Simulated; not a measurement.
Runs of the program on MgTe. It takes space group Fm-3m (No. 225, cubic). Conventional cell: a = 5.945 Å, b = 5.945 Å, c = 5.945 Å, α = 90.00°, β = 90.00°, γ = 90.00°. Te (site symmetry m-3m) has 6 Mg at 2.97 Å as nearest neighbours. Around Mg (site symmetry m-3m) lie 6 Te at 2.97 Å. The cell comes from a database or a generator and needn't be the stable form of this composition.

```csv
share of exact exchange,gap on the mesh (eV),pressure (GPa)
0.15,0.82,0.5
0.3,(a),-0.2
0.25,1.09,0.0
0.2,0.95,(b)
0.05,0.55,0.9
0.1,0.68,0.7
```

Alike in all rows: task single point; level HSE06 form with a typed share of exact exchange; potentials or basis built-in PAW; no spin polarisation; cell as given; k mesh 4 × 4 × 4; cutoff (eV) 420; smearing fermi-dirac 0.05 eV; the mesh is coarse, so values aren't converged.

Problem. Estimate the missing entries.

Solution. (a) 1.23; (b) 0.3.

Caveats: all runs use coarse meshes; spin-orbit coupling is left out, which moves the levels of the heavy elements; the PAW data sets come from PBE, with cores solved anew for the run's functional, which leaves a small shift of forces and pressure; the thresholds are loose for stress.

A k mesh can miss the band edges, and the runs leave out spin-orbit coupling on Te.

Time and hardware: 6 timed runs behind this (inputs of 2 atoms) took 8.6 to 9.8 s of wall time each (median 9 s), on 2 threads of Intel Xeon Platinum 8223CL (Skylake/Cascade Lake). Launch command: `dft run input.yaml --threads 2 --pin off --max-ram 5632MiB --backend cpu --events-out ev --progress --plain --runs-dir out`. The hosts were shared, so the times are rough. The program was a development build.
